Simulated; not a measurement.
## How the vibrations of Pt change with volume

Level of theory: DFT LDA, scalar-relativistic, plane waves, PAW. Settings: 420 eV plane-wave cutoff, Γ-centred 20×20×20 mesh, Fermi-Dirac smearing of 0.15 eV. No spin polarisation. Phonons by linear response, acoustic sum rule imposed.

Relaxed structure:
```
Pt
1.0
     0.00000    1.94864    1.94864
     1.94864    0.00000    1.94864
     1.94864    1.94864    0.00000
Pt
1
Direct
  0.00000 0.00000 0.00000
```

In a metal, frequencies depend on the k mesh and the smearing, soft modes most. Spin–orbit coupling is left out, which can shift energies with elements as heavy as these.

Cells at 0.98 and 1.02 times the equilibrium volume were relaxed in shape and atoms as far as symmetry leaves them free; γ = −d ln ν / d ln V, modes matched by rank. Linear response on a 2×2×2 q mesh; q in fractions of the reciprocal vectors.

(1) Give the frequencies (cm⁻¹) at the three volumes and the mode Grüneisen parameters.

(2) What pressures hold the two strained cells, and what bulk modulus follows?

Results:

(1)
```csv
q,0.98 V,V,1.02 V,γ,degeneracy
0.00 0.00 -0.50,100,95,91,2.20,2
0.00 0.00 -0.50,212,201,190,2.70,1
0.00 -0.50 -0.50,138,131,124,2.59,2
0.00 -0.50 -0.50,207,196,186,2.68,1
```

(2) 6.45 GPa at 0.98 V and -5.70 GPa at 1.02 V, so B = −dP/d ln V ≈ 304 GPa.

Cost: 6 runs of about 5.5 core-minutes in all, on Intel Xeon Processor @ 2.70GHz (shared hosts).